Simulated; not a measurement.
# ZnPt3: frozen-core PAW against all-electron methods

```
Zn Pt
1.0
     3.89300    0.00000    0.00000
     0.00000    3.89300    0.00000
     0.00000    0.00000    3.89300
Zn Pt
1 3
Direct
  0.00000 0.00000 0.00000
  0.00000 0.50000 0.50000
  0.50000 0.00000 0.50000
  0.50000 0.50000 0.00000
```

Atom numbers follow the list: Zn1, Pt2, Pt3, Pt4.

The geometry is COD entry 1522607, unchecked; take it as a test cell.

No spin–orbit coupling, which matters for the heavy atoms here.

All numbers are computed: DFT, PBEsol, PAW with the program's default frozen-core files, scalar-relativistic; DFT, PBEsol, all-electron PAW with datasets made for the crystal, scalar-relativistic; DFT, PBEsol, all-electron LAPW, scalar-relativistic.

For PAW: a Γ-centred 9×9×9 k mesh, Fermi–Dirac smearing of 0.03 eV, cutoff 420 eV, no spin polarisation; the PAW files were made with PBE, and the program remakes their frozen cores for this functional. The crystal-made all-electron datasets (AE datasets) take a cutoff of 260 eV at this cell. LAPW targets a basis error of 1 meV/atom. The runs share mesh, smearing and spin set-up. Plane-wave (PAW) pressures include the program's estimate of the Pulay term.

Stress and pressure are positive in compression.

No spin–orbit coupling: at heavy atoms the gradients can be off by tens of per cent for that reason.

In a metal, gradients converge slowly with the k mesh: the values move by tens of per cent from one mesh to another, at times in sign, so only the comparison on one mesh counts.

Levels count from the Fermi level.

```tsv
quantity	PAW	AE datasets	LAPW
pressure (GPa)	-3.43	-3.42	-3.42
highest filled level at R (eV)	-0.285	-0.288	-0.288
lowest empty level at R (eV)	0.330	0.332	0.332
highest filled level at M (eV)	-1.300	-1.302	-1.302
lowest empty level at M (eV)	0.111	0.110	0.110
largest principal field gradient Vzz at Pt2 (10²¹ V/m²)	-9.66	?	–
```

Q: Give the missing entry: row "largest principal field gradient Vzz at Pt2 (10²¹ V/m²)", column "AE datasets".

A: -9.93.

Time and hardware: 3 timed runs behind this (inputs of 4 atoms) took 28 s to 2.7 min of wall time each, on one thread of Arm Neoverse V2. Launch command: `dft run input.yaml --threads 1 --pin off --max-ram 4096MiB --backend cpu --events-out ev --progress --plain --runs-dir out`. The hosts were shared, so the times are rough. The program was a development build.
